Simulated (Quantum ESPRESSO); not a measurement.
# SiC (Moissanite 3C) (F-43m) in Quantum ESPRESSO: a series of runs, part 2 of 2

Quantum ESPRESSO 7.5.

**3. Phonons, LDA**

pw.in

```
&CONTROL
  calculation = 'scf'
  prefix = 'pwscf'
  outdir = './tmp'
  pseudo_dir = './pseudo'
  tprnfor = .true.
  tstress = .true.
  disk_io = 'low'
/
&SYSTEM
  ibrav = 0
  nat = 2
  ntyp = 2
  ecutwfc = 45
  ecutrho = 360
  nbnd = 9
  occupations = 'smearing'
  smearing = 'fd'
  degauss = 0.00367493
/
&ELECTRONS
  conv_thr = 4d-10
  electron_maxstep = 120
  mixing_beta = 0.5
/
ATOMIC_SPECIES
Si    28.0850 si_lda_v1.uspp.F.UPF
C     12.0110 c_lda_v1.2.uspp.F.UPF
CELL_PARAMETERS angstrom
   0.0000000000    2.1790000000    2.1790000000
   2.1790000000    0.0000000000    2.1790000000
   2.1790000000    2.1790000000    0.0000000000
ATOMIC_POSITIONS crystal
Si     0.0000000000    0.0000000000    0.0000000000
C      0.7500000000    0.7500000000    0.7500000000
K_POINTS automatic
6 6 6 1 1 1
```

relax.in

```
&CONTROL
  calculation = 'vc-relax'
  prefix = 'pwscf'
  outdir = './tmp'
  pseudo_dir = './pseudo'
  tprnfor = .true.
  tstress = .true.
  disk_io = 'low'
  nstep = 40
  forc_conv_thr = 0.0001
  etot_conv_thr = 1d-06
/
&SYSTEM
  ibrav = 0
  nat = 2
  ntyp = 2
  ecutwfc = 45
  ecutrho = 360
  nbnd = 9
  occupations = 'smearing'
  smearing = 'fd'
  degauss = 0.00367493
/
&ELECTRONS
  conv_thr = 4d-10
  electron_maxstep = 120
  mixing_beta = 0.5
/
&IONS
  ion_dynamics = 'bfgs'
/
&CELL
  cell_dynamics = 'bfgs'
  press = 0
  press_conv_thr = 0.2
/
ATOMIC_SPECIES
Si    28.0850 si_lda_v1.uspp.F.UPF
C     12.0110 c_lda_v1.2.uspp.F.UPF
CELL_PARAMETERS angstrom
   0.0000000000    2.1790000000    2.1790000000
   2.1790000000    0.0000000000    2.1790000000
   2.1790000000    2.1790000000    0.0000000000
ATOMIC_POSITIONS crystal
Si     0.0000000000    0.0000000000    0.0000000000
C      0.7500000000    0.7500000000    0.7500000000
K_POINTS automatic
6 6 6 1 1 1
```

scf2.in

```
&CONTROL
  calculation = 'scf'
  prefix = 'pwscf'
  outdir = './tmp'
  pseudo_dir = './pseudo'
  tprnfor = .true.
  tstress = .true.
  disk_io = 'low'
/
&SYSTEM
  ibrav = 0
  nat = 2
  ntyp = 2
  ecutwfc = 45
  ecutrho = 360
  nbnd = 9
  occupations = 'fixed'
/
&ELECTRONS
  conv_thr = 1d-13
  electron_maxstep = 120
  mixing_beta = 0.5
  startingpot = 'file'
  startingwfc = 'file'
/
ATOMIC_SPECIES
Si    28.0850 si_lda_v1.uspp.F.UPF
C     12.0110 c_lda_v1.2.uspp.F.UPF
CELL_PARAMETERS angstrom
   0.0000000000    2.1641203741    2.1641203741
   2.1641203741    0.0000000000    2.1641203741
   2.1641203741    2.1641203741    0.0000000000
ATOMIC_POSITIONS crystal
Si     0.0000000000    0.0000000000    0.0000000000
C      0.7500000000    0.7500000000    0.7500000000
K_POINTS automatic
6 6 6 1 1 1
```

ph.in

```
phonons of SiC
&INPUTPH
  prefix = 'pwscf'
  outdir = './tmp'
  tr2_ph = 1d-18
  fildyn = 'dyn'
  niter_ph = 90
  alpha_mix(1) = 0.7
/
0.5303300859 0.5303300859 0.0000000000
```

Potentials or basis: GBRV 1.5 LDA.

Command:

```console
$ OMP_NUM_THREADS=1 pw.x -in pw.in > pw.out
$ OMP_NUM_THREADS=1 pw.x -in relax.in > relax.out
$ OMP_NUM_THREADS=1 pw.x -in scf2.in > scf2.out
$ OMP_NUM_THREADS=1 ph.x -in ph.in > ph.out
```

pw.out:

```text
This program is part of the open-source Quantum ESPRESSO suite
     for quantum simulation of materials; please cite
[... 9 lines left out ...]
     --------------------
     sticks:   dense  smooth     PW     G-vecs:    dense   smooth      PW
     Sum         847     421    139                16145     5769    1067

     Using Slab Decomposition

     bravais-lattice index     =            0
     lattice parameter (alat)  =       5.8233  a.u.
     unit-cell volume          =     139.6363 (a.u.)^3
     number of atoms/cell      =            2
     number of atomic types    =            2
     number of electrons       =         8.00
     number of Kohn-Sham states=            9
     kinetic-energy cutoff     =      45.0000  Ry
     charge density cutoff     =     360.0000  Ry
     scf convergence threshold =      4.0E-10
     mixing beta               =       0.5000
     number of iterations used =            8  plain     mixing
     Exchange-correlation= SLA  PZ   NOGX NOGC
                           (   1   1   0   0   0   0   0)

     celldm(1)=   5.823326  celldm(2)=   0.000000  celldm(3)=   0.000000
     celldm(4)=   0.000000  celldm(5)=   0.000000  celldm(6)=   0.000000

[... 8 lines left out ...]
               b(3) = (  0.707107  0.707107 -0.707107 )

     PseudoPot. # 1 for Si read from file:
     si_lda_v1.uspp.F.UPF
     Pseudo is Ultrasoft + core correction, Zval =  4.0
     Generated by new atomic code, or converted to UPF format
     Using radial grid of  899 points,  6 beta functions with:
                l(1) =   0
                l(2) =   0
                l(3) =   1
                l(4) =   1
                l(5) =   2
                l(6) =   2
     Q(r) pseudized with  8 coefficients,  rinner =    0.900   0.900   0.900
                                                       0.900   0.900

     PseudoPot. # 2 for C  read from file:
     c_lda_v1.2.uspp.F.UPF
     Pseudo is Ultrasoft + core correction, Zval =  4.0
     Generated by new atomic code, or converted to UPF format
     Using radial grid of  721 points,  4 beta functions with:
                l(1) =   0
                l(2) =   0
                l(3) =   1
                l(4) =   1
     Q(r) pseudized with  8 coefficients,  rinner =    1.100   1.100   1.100

     atomic species   valence    mass     pseudopotential
     Si                4.00    28.08500     Si( 1.00)
     C                 4.00    12.01100     C ( 1.00)

     24 Sym. Ops. (no inversion) found

   Cartesian axes

     site n.     atom                  positions (alat units)
         1        Si     tau(   1) = (   0.0000000   0.0000000   0.0000000  )
         2        C      tau(   2) = (   1.0606602   1.0606602   1.0606602  )

     number of k points=    28  Fermi-Dirac smearing, width (Ry)=  0.0037
                       cart. coord. in units 2pi/alat
        k(    1) = (   0.0589256   0.0589256   0.0589256), wk =   0.0185185
        k(    2) = (   0.1767767   0.1767767  -0.0589256), wk =   0.0555556
        k(    3) = (   0.2946278   0.2946278  -0.1767767), wk =   0.0555556
        k(    4) = (  -0.2946278  -0.2946278   0.4124790), wk =   0.0555556
        k(    5) = (  -0.1767767  -0.1767767   0.2946278), wk =   0.0555556
        k(    6) = (  -0.0589256  -0.0589256   0.1767767), wk =   0.0555556
[... 20 lines left out ...]
        k(   27) = (   0.2946278   0.2946278   0.2946278), wk =   0.0185185
        k(   28) = (  -0.2946278  -0.2946278   0.8838835), wk =   0.0555556

     Dense  grid:    16145 G-vectors     FFT dimensions: (  36,  36,  36)

     Smooth grid:     5769 G-vectors     FFT dimensions: (  25,  25,  25)

     Initial potential from superposition of free atoms

     starting charge       7.9994, renormalised to       8.0000
     Starting wfcs are    8 randomized atomic wfcs +    1 random wfcs

     Self-consistent Calculation

     iteration #  1     ecut=    45.00 Ry     beta= 0.50
     Davidson diagonalization with overlap
     ethr =  1.00E-02,  avg # of iterations =  5.0

     total energy              =     -21.08524783 Ry
     estimated scf accuracy    <       0.45967580 Ry

     iteration #  2     ecut=    45.00 Ry     beta= 0.50
     Davidson diagonalization with overlap
     ethr =  5.75E-03,  avg # of iterations =  1.7
[... 43 lines left out ...]
     total energy              =     -21.20008951 Ry
     estimated scf accuracy    <          6.3E-09 Ry

     iteration #  9     ecut=    45.00 Ry     beta= 0.50
     Davidson diagonalization with overlap
     ethr =  7.91E-11,  avg # of iterations =  2.0

     End of self-consistent calculation

          k = 0.0589 0.0589 0.0589 (   718 PWs)   bands (ev):

    -5.9622   8.4995   9.1225   9.1225  15.7084  16.5803  16.5885  16.5885
    22.9267

          k = 0.1768 0.1768-0.0589 (   710 PWs)   bands (ev):

    -5.2459   6.2191   7.9825   9.0049  15.7935  16.8501  16.8787  17.9879
    21.0204
[... 63 lines left out ...]
    -2.7247   1.7384   6.6957   7.7540  14.7888  16.1176  17.8134  19.6869
    22.9943

          k =-0.6482 0.0589 0.0589 (   712 PWs)   bands (ev):

    -1.2557   1.7850   5.5364   6.1277  11.0074  13.9008  22.5715  22.5879
    23.4934

          k =-0.5303 0.1768-0.0589 (   714 PWs)   bands (ev):

    -2.2997   2.9374   5.2786   6.2908  12.7484  15.7662  19.4073  21.3897
    22.9285

          k =-0.4125 0.0589 0.0589 (   712 PWs)   bands (ev):

    -3.8544   4.8038   6.7754   6.9696  12.7773  15.1988  19.7785  20.1371
    21.8302

          k = 0.1768 0.1768 0.1768 (   715 PWs)   bands (ev):
[... 41 lines left out ...]
    -3.0440   1.4440   8.2149   8.2149  14.6669  16.4734  16.4734  19.1370
    24.8174

          k =-0.2946-0.2946 0.8839 (   710 PWs)   bands (ev):

    -2.1557   1.1931   6.1281   7.7000  14.2849  16.8667  17.6640  20.2436
    23.7129

     the Fermi energy is    10.0638 ev

!    total energy              =     -21.20008951 Ry
     estimated scf accuracy    <          2.9E-12 Ry
     smearing contrib. (-TS)   =      -0.00000000 Ry
     internal energy E=F+TS    =     -21.20008951 Ry

     The total energy is F=E-TS. E is the sum of the following terms:
     one-electron contribution =       5.52355118 Ry
     hartree contribution      =       2.31326862 Ry
     xc contribution           =      -8.10568755 Ry
     ewald contribution        =     -20.93122177 Ry

     convergence has been achieved in   9 iterations

     Forces acting on atoms (cartesian axes, Ry/au):

     atom    1 type  1   force =     0.00000000    0.00000000    0.00000000
     atom    2 type  2   force =     0.00000000    0.00000000    0.00000000

     Total force =     0.000000     Total SCF correction =     0.000000

     Computing stress (Cartesian axis) and pressure

          total   stress  (Ry/bohr**3)                   (kbar)     P=      -45.34
  -0.00030823  -0.00000000  -0.00000000          -45.34       -0.00       -0.00
  -0.00000000  -0.00030823  -0.00000000           -0.00      -45.34       -0.00
  -0.00000000  -0.00000000  -0.00030823           -0.00       -0.00      -45.34

=------------------------------------------------------------------------------=
   JOB DONE.
=------------------------------------------------------------------------------=
```

relax.out:

```text
This program is part of the open-source Quantum ESPRESSO suite
     for quantum simulation of materials; please cite
[... 9 lines left out ...]
     --------------------
     sticks:   dense  smooth     PW     G-vecs:    dense   smooth      PW
     Sum         847     421    139                16145     5769    1067
[... 1456 lines left out ...]
  -0.00000052   0.00000000   0.00000000           -0.08        0.00        0.00
   0.00000000  -0.00000052   0.00000000            0.00       -0.08        0.00
   0.00000000   0.00000000  -0.00000052            0.00        0.00       -0.08

=------------------------------------------------------------------------------=
   JOB DONE.
=------------------------------------------------------------------------------=
```

What came out:

```
Free energy                                 : -288.4476 eV
Relaxed volume                              : 10.14 Å³/atom
Relaxed cell                                : a = 3.061 Å, b = 3.061 Å, c = 3.061 Å, α = 60.00°, β = 60.00°, γ = 60.00°
Space group after relaxing (to 0.05 Å)      : F-43m (No. 216)
Pressure after relaxing                     : 0.0 GPa
Highest phonon frequency at the q point run : 855 cm⁻¹
```

The path:
```csv
step,energy change (eV),largest force (eV/Å),pressure (GPa),volume (Å³)
1,0.0000,0.0000,-4.53,20.69
2,-0.0059,0.0000,0.61,20.22
3,-0.0060,0.0000,-0.02,20.27
4,-0.0060,0.0000,0.00,20.27
```

Final structure:
```cif
data_structure
_symmetry_space_group_name_H-M 'P 1'
_symmetry_Int_Tables_number 1
_cell_length_a 3.0605
_cell_length_b 3.0605
_cell_length_c 3.0605
_cell_angle_alpha 60.000
_cell_angle_beta 60.000
_cell_angle_gamma 60.000
_cell_volume 20.27
loop_
_atom_site_label
_atom_site_type_symbol
_atom_site_fract_x
_atom_site_fract_y
_atom_site_fract_z
_atom_site_occupancy
Si1 Si 0.00000 0.00000 0.00000 1
C1 C 0.75000 0.75000 0.75000 1
```

Phonon frequencies in cm⁻¹ (negative: imaginary):
```csv
q point,frequencies
"(0.375, 0.375, 0.750)",350 451 569 760 764 855
```

Phonon modes at q = (0.375, 0.375, 0.750) in reciprocal lattice units:
| mode | symmetry | cm⁻¹ |
| --- | --- | --- |
| 1 | A'' | 350 |
| 2 | A' | 451 |
| 3 | A' | 569 |
| 4 | A' | 760 |
| 5 | A'' | 764 |
| 6 | A' | 855 |

**4. Phonons, LDA**

pw.in is that of step 3.

relax.in is that of step 3.

scf2.in is that of step 3.

Changes to ph.in since step 3:

```diff
@@ -9,2 +9,2 @@
 /
-0.5303300859 0.5303300859 0.0000000000
+0.3535533906 0.3535533906 0.3535533906
```

Potentials or basis: GBRV 1.5 LDA.

Command:

```console
$ OMP_NUM_THREADS=1 pw.x -in pw.in > pw.out
$ OMP_NUM_THREADS=1 pw.x -in relax.in > relax.out
$ OMP_NUM_THREADS=1 pw.x -in scf2.in > scf2.out
$ OMP_NUM_THREADS=1 ph.x -in ph.in > ph.out
```

pw.out:

```text
This program is part of the open-source Quantum ESPRESSO suite
     for quantum simulation of materials; please cite
[... 9 lines left out ...]
     --------------------
     sticks:   dense  smooth     PW     G-vecs:    dense   smooth      PW
     Sum         847     421    139                16145     5769    1067

     Using Slab Decomposition

     bravais-lattice index     =            0
     lattice parameter (alat)  =       5.8233  a.u.
     unit-cell volume          =     139.6363 (a.u.)^3
     number of atoms/cell      =            2
     number of atomic types    =            2
     number of electrons       =         8.00
     number of Kohn-Sham states=            9
     kinetic-energy cutoff     =      45.0000  Ry
     charge density cutoff     =     360.0000  Ry
     scf convergence threshold =      4.0E-10
     mixing beta               =       0.5000
     number of iterations used =            8  plain     mixing
     Exchange-correlation= SLA  PZ   NOGX NOGC
                           (   1   1   0   0   0   0   0)

     celldm(1)=   5.823326  celldm(2)=   0.000000  celldm(3)=   0.000000
     celldm(4)=   0.000000  celldm(5)=   0.000000  celldm(6)=   0.000000

[... 8 lines left out ...]
               b(3) = (  0.707107  0.707107 -0.707107 )

     PseudoPot. # 1 for Si read from file:
     si_lda_v1.uspp.F.UPF
     Pseudo is Ultrasoft + core correction, Zval =  4.0
     Generated by new atomic code, or converted to UPF format
     Using radial grid of  899 points,  6 beta functions with:
                l(1) =   0
                l(2) =   0
[... 59 lines left out ...]
        k(   28) = (  -0.2946278  -0.2946278   0.8838835), wk =   0.0555556

     Dense  grid:    16145 G-vectors     FFT dimensions: (  36,  36,  36)

     Smooth grid:     5769 G-vectors     FFT dimensions: (  25,  25,  25)

     Initial potential from superposition of free atoms

     starting charge       7.9994, renormalised to       8.0000
     Starting wfcs are    8 randomized atomic wfcs +    1 random wfcs

     Self-consistent Calculation

     iteration #  1     ecut=    45.00 Ry     beta= 0.50
     Davidson diagonalization with overlap
     ethr =  1.00E-02,  avg # of iterations =  5.0

     total energy              =     -21.08524783 Ry
     estimated scf accuracy    <       0.45967580 Ry
[... 50 lines left out ...]
     iteration #  9     ecut=    45.00 Ry     beta= 0.50
     Davidson diagonalization with overlap
     ethr =  7.91E-11,  avg # of iterations =  2.0

     End of self-consistent calculation

          k = 0.0589 0.0589 0.0589 (   718 PWs)   bands (ev):

    -5.9622   8.4995   9.1225   9.1225  15.7084  16.5803  16.5885  16.5885
    22.9267
[... 73 lines left out ...]
    -1.2557   1.7850   5.5364   6.1277  11.0074  13.9008  22.5715  22.5879
    23.4934

          k =-0.5303 0.1768-0.0589 (   714 PWs)   bands (ev):

    -2.2997   2.9374   5.2786   6.2908  12.7484  15.7662  19.4073  21.3897
    22.9285

          k =-0.4125 0.0589 0.0589 (   712 PWs)   bands (ev):
[... 51 lines left out ...]
    -2.1557   1.1931   6.1281   7.7000  14.2849  16.8667  17.6640  20.2436
    23.7129

     the Fermi energy is    10.0638 ev

!    total energy              =     -21.20008951 Ry
     estimated scf accuracy    <          2.9E-12 Ry
     smearing contrib. (-TS)   =      -0.00000000 Ry
     internal energy E=F+TS    =     -21.20008951 Ry

     The total energy is F=E-TS. E is the sum of the following terms:
     one-electron contribution =       5.52355118 Ry
     hartree contribution      =       2.31326862 Ry
     xc contribution           =      -8.10568755 Ry
     ewald contribution        =     -20.93122177 Ry

     convergence has been achieved in   9 iterations

     Forces acting on atoms (cartesian axes, Ry/au):

     atom    1 type  1   force =     0.00000000   -0.00000000    0.00000000
     atom    2 type  2   force =     0.00000000   -0.00000000    0.00000000

     Total force =     0.000000     Total SCF correction =     0.000000

     Computing stress (Cartesian axis) and pressure

          total   stress  (Ry/bohr**3)                   (kbar)     P=      -45.34
  -0.00030823   0.00000000   0.00000000          -45.34        0.00        0.00
   0.00000000  -0.00030823   0.00000000            0.00      -45.34        0.00
   0.00000000   0.00000000  -0.00030823            0.00        0.00      -45.34

=------------------------------------------------------------------------------=
   JOB DONE.
=------------------------------------------------------------------------------=
```

What came out:

| Quantity | Value |
| --- | --- |
| Free energy | -288.4476 eV |
| Relaxed volume | 10.14 Å³/atom |
| Relaxed cell | a = 3.061 Å, b = 3.061 Å, c = 3.061 Å, α = 60.00°, β = 60.00°, γ = 60.00° |
| Space group after relaxing (to 0.05 Å) | F-43m (No. 216) |
| Pressure after relaxing | 0.0 GPa |
| Highest phonon frequency at the q point run | 840 cm⁻¹ |

The path:
| step | energy change (eV) | largest force (eV/Å) | pressure (GPa) | volume (Å³) |
| --- | --- | --- | --- | --- |
| 1 | 0.0000 | 0.0000 | -4.53 | 20.69 |
| 2 | -0.0059 | 0.0000 | 0.61 | 20.22 |
| 3 | -0.0060 | 0.0000 | -0.02 | 20.27 |
| 4 | -0.0060 | 0.0000 | 0.00 | 20.27 |

Final structure:
```
Si C
1.0
     0.00000    2.16412    2.16412
     2.16412    0.00000    2.16412
     2.16412    2.16412    0.00000
Si C
1 1
Direct
  0.00000 0.00000 0.00000
  0.75000 0.75000 0.75000
```

Phonon frequencies in cm⁻¹ (negative: imaginary):
| q point | frequencies |
| --- | --- |
| (0.500, 0.500, 0.500) | 260 260 616 773 773 840 |

Phonon modes at q = (0.500, 0.500, 0.500) in reciprocal lattice units:
```csv
mode,symmetry,cm⁻¹
1,E,260
2,E,260
3,A_1,616
4,E,773
5,E,773
6,A_1,840
```

**5. Against experiment**

Step 2. Measured high-frequency dielectric constant of SiC: 6.49 (quoted in “Infrared properties of SiC particles”, 1999, arxiv:astro-ph/9903031). This calculation gives 6.92 (+6.7 %).
